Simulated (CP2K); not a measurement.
# BaMn2As2 (I4/mmm) in CP2K: notebook

The runs below take BaMn2As2 through single point, with PBEsol.

Everything below comes from runs of CP2K 2026.2. Logs are shortened: lines on timing, memory, paths and dates and some standing lists are left out, and cuts for length are marked.

### 1 The structure

The structure is tetragonal, space group I4/mmm (No. 139). Conventional cell: a = 4.264 Å, b = 4.264 Å, c = 13.381 Å, α = 90.00°, β = 90.00°, γ = 90.00°. Ba (site symmetry 4/mmm) has 8 As at 3.54 Å and 8 Mn at 3.97 Å as nearest neighbours. As (site symmetry 4mm) has 4 Mn at 2.61 Å as nearest neighbours. Mn (site symmetry -4m2) is surrounded by 4 As at 2.61 Å.

The cell is a database's computed one.

### 2 Single point, PBEsol

The input, bamn2as2_scf.inp:

```
&GLOBAL
  PROJECT bamn2as2_scf
  RUN_TYPE ENERGY_FORCE
  PRINT_LEVEL LOW
&END GLOBAL
&FORCE_EVAL
  METHOD QS
  STRESS_TENSOR ANALYTICAL
  &DFT
    BASIS_SET_FILE_NAME BASIS_MOLOPT_UZH
    BASIS_SET_FILE_NAME BASIS_MOLOPT
    POTENTIAL_FILE_NAME POTENTIAL_UZH
    &MGRID
      CUTOFF 500
      REL_CUTOFF 60
      NGRIDS 4
    &END MGRID
    &QS
      METHOD GPW
      EPS_DEFAULT 1.0E-9
    &END QS
    &KPOINTS
      SCHEME MONKHORST-PACK 7 7 7
      GAMMA_CENTERED T
      SYMMETRY T
      SYMMETRY_BACKEND SPGLIB
    &END KPOINTS
    &SCF
      SCF_GUESS ATOMIC
      EPS_SCF 1.0E-6
      MAX_SCF 100
      ADDED_MOS 22
      CHOLESKY OFF
      EPS_EIGVAL 1.0E-7
      &DIAGONALIZATION ON
        ALGORITHM STANDARD
      &END DIAGONALIZATION
      &MIXING ON
        METHOD BROYDEN_MIXING
        ALPHA 0.4
        BETA 1.5
        NBUFFER 8
      &END MIXING
      &SMEAR ON
        METHOD FERMI_DIRAC
        ELECTRONIC_TEMPERATURE [K] 580.226
      &END SMEAR
    &END SCF
    &XC
      &XC_FUNCTIONAL
        &GGA_X_PBE_SOL
        &END GGA_X_PBE_SOL
        &GGA_C_PBE_SOL
        &END GGA_C_PBE_SOL
      &END XC_FUNCTIONAL
    &END XC
    &PRINT
      &KPOINTS ON
      &END KPOINTS
      &MULLIKEN ON
      &END MULLIKEN
      &MO ON
        ENERGIES T
        OCCUPATION_NUMBERS T
        &EACH
          QS_SCF 0
        &END EACH
        ADD_LAST NUMERIC
      &END MO
    &END PRINT
  &END DFT
  &SUBSYS
    &CELL
      ABC 7.3383975110 7.3383975110 7.3383975110
      ALPHA_BETA_GAMMA 146.2236389832 146.2236389834 48.5147033603
      PERIODIC XYZ
    &END CELL
    &COORD
      SCALED
      Ba  0.0000000000 0.0000000000 0.0000000000
      As  0.3619232800 0.3619232800 0.0000000000
      As  0.6380767200 0.6380767200 0.0000000000
      Mn  0.2500000000 0.7500000000 0.5000000000
      Mn  0.7500000000 0.2500000000 0.5000000000
    &END COORD
    &KIND Ba
      BASIS_SET DZVP-MOLOPT-PBE-GTH-q10
      POTENTIAL GTH-PBE-q10
    &END KIND
    &KIND As
      BASIS_SET DZVP-MOLOPT-PBE-GTH-q5
      POTENTIAL GTH-PBE-q5
    &END KIND
    &KIND Mn
      BASIS_SET DZVP-MOLOPT-SR-GTH-q15
      POTENTIAL GTH-PBE-q15
      POTENTIAL_FILE_NAME GTH_POTENTIALS
    &END KIND
    &PRINT
      &ATOMIC_COORDINATES ON
      &END ATOMIC_COORDINATES
      &CELL ON
      &END CELL
      &SYMMETRY ON
      &END SYMMETRY
    &END PRINT
  &END SUBSYS
  &PRINT
    &FORCES ON
    &END FORCES
    &STRESS_TENSOR ON
    &END STRESS_TENSOR
  &END PRINT
&END FORCE_EVAL
```

Potentials or basis: POTENTIAL_UZH Ba GTH-PBE-q10, As GTH-PBE-q5; GTH_POTENTIALS Mn GTH-PBE-q15; DZVP-MOLOPT-PBE-GTH, DZVP-MOLOPT-SR-GTH basis.

Run with:

```sh
$ OMP_NUM_THREADS=1 cp2k.psmp -i bamn2as2_scf.inp -o bamn2as2_scf.out
```

bamn2as2_scf.out:

```text

 CP2K| version string:                                       CP2K version 2026.2
 CP2K| Input file name                                          bamn2as2_scf.inp

 GLOBAL| Force Environment number                                              1
 GLOBAL| Basis set file name                                    BASIS_MOLOPT_UZH
 GLOBAL| Potential file name                                       POTENTIAL_UZH
 GLOBAL| MM Potential file name                                     MM_POTENTIAL
 GLOBAL| Coordinate file name                                      __STD_INPUT__
 GLOBAL| Method name                                                        CP2K
 GLOBAL| Project name                                               bamn2as2_scf
 GLOBAL| Run type                                                   ENERGY_FORCE
 GLOBAL| FFT library                                                       FFTW3
 GLOBAL| Diagonalization library                                       ScaLAPACK
 GLOBAL| Cholesky decomposition library                                ScaLAPACK
 GLOBAL| DGEMM library                                                      BLAS
 GLOBAL| Direct generalized diagonalization requested                          F
 GLOBAL| Matrix multiplication library                                 ScaLAPACK
 GLOBAL| Global print level                                                  LOW
 GLOBAL| Total number of message passing processes                             1
 GLOBAL| Number of threads for this process                                    1
 GLOBAL| CPU model name                                                  UNKNOWN

 CELL| Volume [angstrom^3]:                                           121.626088
 CELL| Vector a [angstrom]:       7.338     0.000     0.000   |a| =     7.338398
 CELL| Vector b [angstrom]:       4.861     5.497     0.000   |b| =     7.338398
 CELL| Vector c [angstrom]:      -6.100    -2.749     3.015   |c| =     7.338398
 CELL| Angle (b,c), alpha [degree]:                                   146.223639
 CELL| Angle (a,c), beta  [degree]:                                   146.223639
 CELL| Angle (a,b), gamma [degree]:                                    48.514703
 CELL| Numerically orthorhombic:                                              NO
 CELL| Periodicity                                                           XYZ

 CELL_REF| Volume [angstrom^3]:                                       121.626088
 CELL_REF| Vector a [angstrom     7.338     0.000     0.000   |a| =     7.338398
 CELL_REF| Vector b [angstrom     4.861     5.497     0.000   |b| =     7.338398
 CELL_REF| Vector c [angstrom    -6.100    -2.749     3.015   |c| =     7.338398
 CELL_REF| Angle (b,c), alpha [degree]:                               146.223639
 CELL_REF| Angle (a,c), beta  [degree]:                               146.223639
 CELL_REF| Angle (a,b), gamma [degree]:                                48.514703
 CELL_REF| Numerically orthorhombic:                                          NO
 CELL_REF| Periodicity                                                       XYZ

[... 8 lines left out ...]
 TOTAL NUMBERS AND MAXIMUM NUMBERS

  Total number of            - Atomic kinds:                                   3
                             - Atoms:                                          5
                             - Shell sets:                                     5
                             - Shells:                                        32
                             - Primitive Cartesian functions:                 26
                             - Cartesian basis functions:                    105
                             - Spherical basis functions:                     92

  Maximum angular momentum of- Orbital basis functions:                        3
                             - Local part of the GTH pseudopotential:          2
                             - Non-local part of the GTH pseudopotential:      4

 MODULE QUICKSTEP: ATOMIC COORDINATES IN ANGSTROM

   Atom Kind Element         X             Y             Z       Z(eff)     Mass
      1    1 Ba   56      0.000000      0.000000      0.000000  10.0000 137.3270
      2    2 As   33      4.415303      1.989631      0.000000   5.0000  74.9216
      3    2 As   33      7.784253      3.507752      0.000000   5.0000  74.9216
      4    3 Mn   25      2.430579      2.748691      1.507438  15.0000  54.9380
      5    3 Mn   25      3.669199      0.000000      1.507438  15.0000  54.9380

 Crystal Symmetry Information
       International Symbol:                                              I4/mmm
       Point Group Symbol:                                                 4/mmm
       Schoenflies Symbol:                                                D4h^17
       Number of Symmetry Operations:                                         16

 SCF PARAMETERS         Density guess:                                    ATOMIC
[... 31 lines left out ...]
 BRILLOUIN| Symmetry backend                                             SPGLIB
 BRILLOUIN| Symmetry reduction method                                    SPGLIB
 BRILLOUIN| Wavefunction type                                            COMPLEX
 BRILLOUIN| List of Kpoints [2 Pi/Bohr]                                       40
 BRILLOUIN| Number           Weight            X              Y              Z
 BRILLOUIN|     1           0.02332       -0.42857       -0.42857       -0.42857
 BRILLOUIN|     2           0.02332       -0.42857       -0.42857       -0.28571
 BRILLOUIN|     3           0.02332       -0.42857       -0.42857       -0.14286
 BRILLOUIN|     4           0.00583       -0.42857       -0.42857        0.42857
 BRILLOUIN|     5           0.04665       -0.42857       -0.28571       -0.42857
 BRILLOUIN|     6           0.04665       -0.42857       -0.28571       -0.28571
[... 32 lines left out ...]
 BRILLOUIN|    39           0.01166       -0.14286        0.14286        0.00000
 BRILLOUIN|    40           0.00292        0.00000        0.00000        0.00000
 *******************************************************************************

 Extrapolation method: initial_guess

 Number of electrons:                                                         50
 Number of occupied orbitals:                                                 25
 Number of molecular orbitals:                                                47

 Number of orbital functions:                                                 92
 Number of independent orbital functions:                                     92

 SCF WAVEFUNCTION OPTIMIZATION

  Step     Update method      Time    Convergence         Total energy    Change
  ------------------------------------------------------------------------------
     1 NoMix/Diag. 0.40E+00    3.8     1.79578069      -246.3960023251 -2.46E+02
     2 Broy./Diag. 0.40E+00    5.2     0.08892493      -245.0050081476  1.39E+00
     3 Broy./Diag. 0.40E+00    5.2     0.03661845      -246.9199485523 -1.91E+00
     4 Broy./Diag. 0.40E+00    5.2     0.01072255      -245.7339290112  1.19E+00
     5 Broy./Diag. 0.40E+00    5.2     0.00606418      -245.9197218565 -1.86E-01
     6 Broy./Diag. 0.40E+00    5.3     0.00732207      -245.8463195674  7.34E-02
     7 Broy./Diag. 0.40E+00    5.2     0.01044504      -245.8960861388 -4.98E-02
     8 Broy./Diag. 0.40E+00    5.2     0.00930436      -245.8968637972 -7.78E-04
     9 Broy./Diag. 0.40E+00    5.3     0.00083686      -245.9030063024 -6.14E-03
    10 Broy./Diag. 0.40E+00    5.3     0.00051169      -245.9124580926 -9.45E-03
    11 Broy./Diag. 0.40E+00    5.3     0.00034509      -245.9137802772 -1.32E-03
    12 Broy./Diag. 0.40E+00    5.4     0.00012120      -245.9137735547  6.72E-06
    13 Broy./Diag. 0.40E+00    5.3     0.00014454      -245.9132663366  5.07E-04
    14 Broy./Diag. 0.40E+00    5.3     0.00000859      -245.9133246450 -5.83E-05
    15 Broy./Diag. 0.40E+00    5.3     0.00000496      -245.9131016401  2.23E-04
    16 Broy./Diag. 0.40E+00    5.2     0.00000222      -245.9132157111 -1.14E-04
    17 Broy./Diag. 0.40E+00    5.2     0.00000304      -245.9131601114  5.56E-05
    18 Broy./Diag. 0.40E+00    5.2     0.00000074      -245.9131765135 -1.64E-05

  *** SCF run converged in    18 steps ***

  Electronic density on regular grids:        -49.9999998363        0.0000001637
  Core density on regular grids:               49.9999999552       -0.0000000448
  Total charge density on r-space grids:        0.0000001189
  Total charge density g-space grids:           0.0000001189

  Overlap energy of the core charge distribution:               0.00000000000118
  Self energy of the core charge distribution:               -427.08516618885278
  Core Hamiltonian energy:                                    111.37110014212402
  Hartree energy:                                              99.24329973990474
  Exchange-correlation energy:                                -29.43879276067533
  Electronic entropic energy:                                  -0.00361744595997
  Fermi energy:                                                 0.25773078393978

  Total energy:                                              -245.91317651349945
  Total energy (extrapolated to T->0):                       -245.91136779051948

 MO| EIGENVALUES AND OCCUPATION NUMBERS FOR K POINT 1
 MO|
 MO|  Index      Eigenvalue [a.u.]        Eigenvalue [eV]             Occupation
 MO|      1              -2.734371             -74.406019               2.000000
 MO|      2              -2.734155             -74.400138               2.000000
 MO|      3              -1.483571             -40.370019               2.000000
 MO|      4              -1.483156             -40.358735               2.000000
 MO|      5              -1.482099             -40.329963               2.000000
 MO|      6              -1.481681             -40.318600               2.000000
[... 728 lines left out ...]
 MO|     46               0.713499              19.415293               0.000000
 MO|     47               0.750858              20.431880               0.000000
 MO| Sum:                                                              51.967277
 MO| E(Fermi):            0.257731 a.u.          7.013211 eV

 [... the levels of further k-points ...]

 !-----------------------------------------------------------------------------!
                     Mulliken Population Analysis

 #  Atom  Element  Kind  Atomic population                           Net charge
       1     Ba       1          9.181791                              0.818209
       2     As       2          5.701508                             -0.701508
       3     As       2          5.701508                             -0.701508
       4     Mn       3         14.707595                              0.292405
       5     Mn       3         14.707598                              0.292402
 # Total charge                             50.000000                  0.000000

 !-----------------------------------------------------------------------------!

 ENERGY| Total FORCE_EVAL ( QS ) energy [hartree]           -245.913185402054864

 FORCES| Atomic forces [hartree/bohr]
 FORCES|   Atom     x               y               z               |f|
 FORCES|      1  2.61826818E-08 -6.92858119E-09 -6.81609563E-09   2.79284304E-08
 FORCES|      2 -4.15561463E-02 -1.87260273E-02 -5.05922626E-06   4.55804500E-02
 FORCES|      3  4.15561071E-02  1.87260283E-02  5.06341611E-06   4.55804146E-02
 FORCES|      4 -7.71197831E-07  1.69051083E-06  7.54086823E-08   1.85963960E-06
 FORCES|      5  7.84710074E-07 -1.68460959E-06 -7.30062290E-08   1.85984120E-06
 FORCES| Sum     4.13590731E-10 -2.10945233E-11 -2.23793707E-10
 FORCES| Total atomic force                                       4.70729109E-10

 STRESS| Analytical stress tensor [bar]
 STRESS|                        x                   y                   z
 STRESS|      x       -1.41790287121E+05   1.48095088358E+04  -2.37620138910E+01
 STRESS|      y        1.48095088358E+04  -1.67981705163E+05  -1.05107150951E+01
 STRESS|      z       -2.37620138910E+01  -1.05107150951E+01  -1.74662560813E+05
 STRESS| 1/3 Trace                                            -1.61478184366E+05
 STRESS| Determinant                                          -4.12183591893E+15

 STRESS| Eigenvectors and eigenvalues of the analytical stress tensor [bar]
 STRESS|                        1                   2                   3
 STRESS| Eigenvalues  -1.74662582215E+05  -1.74655138144E+05  -1.35116832739E+05
 STRESS|      x           0.010508361531     -0.410699507867      0.911710199886
 STRESS|      y          -0.021721102934      0.911451652000      0.410833396589
 STRESS|      z           0.999708841626      0.024120536958     -0.000657017192
```

It took 1.7 min on 1 thread of Arm Neoverse V2, shared host; peak memory 0.87 GiB.

What came out:

```
Free energy            : -6691.6381 eV
Pressure               : -16.1 GPa
Largest force          : 2.344 eV/Å
Band gap on the k mesh : none (metal or under the smearing width)
Mulliken charges       : Ba +0.82; As -0.70; Mn +0.29 e
```

Forces in eV/Å, atoms in the order of the input:
```
Ba   0.000  0.000  0.000
As  -2.137 -0.963  0.000
As   2.137  0.963  0.000
Mn   0.000  0.000  0.000
Mn   0.000  0.000  0.000
```

Levels at points of the mesh, in eV from the Fermi level:
```csv
k point,band 23,band 24,band 25,band 26,band 27,band 28
"(0.00, 0.00, 0.00)",-0.23,0.28,0.28,0.30,0.63,0.84
```

Caveat: Mulliken charges move with the basis; the potentials were made for another functional, which shifts forces and pressure; the basis of atomic orbitals isn't converged, which shifts pressures, moduli and gaps. Spin-orbit coupling is left out, which matters for the levels of Ba.

(Continued in part 2 of 2.)
